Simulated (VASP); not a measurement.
SiOs:

```
Os Si
1.0
     2.93779    0.00000    0.00000
     0.00000    2.93779    0.00000
     0.00000    0.00000    2.93779
Os Si
1 1
Cartesian
  0.0000 0.0000 0.0000
  1.4689 1.4689 1.4689
```

The cell comes from a database or a generator and needn't be the stable form of this composition.

```yaml
Program: VASP 6.6.1
Task: single point
Functional: PBE
Potentials_or_basis: VASP PAW PBE potentials, release 64 (Os, Si)
Cutoff: 520 eV
k_mesh: 9 × 9 × 9
Occupations: fermi-dirac, width 0.05 eV
Spin: no spin polarisation
```

On this cell: pressure 7.2 GPa; largest force zero by symmetry; band gap on the k mesh none (metal or under the smearing width).

The same run follows on a disturbed copy (atoms moved at random, drawn with an rms of 0.05 Å):

```
Os Si
1.0
     2.93779    0.00000    0.00000
     0.00000    2.93779    0.00000
     0.00000    0.00000    2.93779
Os Si
1 1
Direct
  0.00350 0.98813 0.02408
  0.50439 0.48734 0.49858
```

Problem. What changes?

Solution. The energy (extrapolated to zero smearing) moves by +8.2 meV/atom; pressure 7.9 GPa; largest force 0.442 eV/Å; band gap on the k mesh none (metal or under the smearing width).

Forces in eV/Å, atoms in the order of the input:
```
Os   0.016 -0.014 -0.442
Si  -0.016  0.014  0.442
```

Stress tensor (GPa, compression positive):
```
 8.02  0.00 -0.06
 0.00  8.02  0.05
-0.06  0.05  7.65
```

Time and hardware: of two timed runs behind this (PBE single point; inputs of 2 atoms), the shorter took 7.3 s of wall time and the longer 69 s, on one MPI rank of Intel Xeon Platinum 8488C (Sapphire Rapids). Launch command: `mpirun -np 1 vasp_std > vasp.out`. The hosts were shared with other jobs.
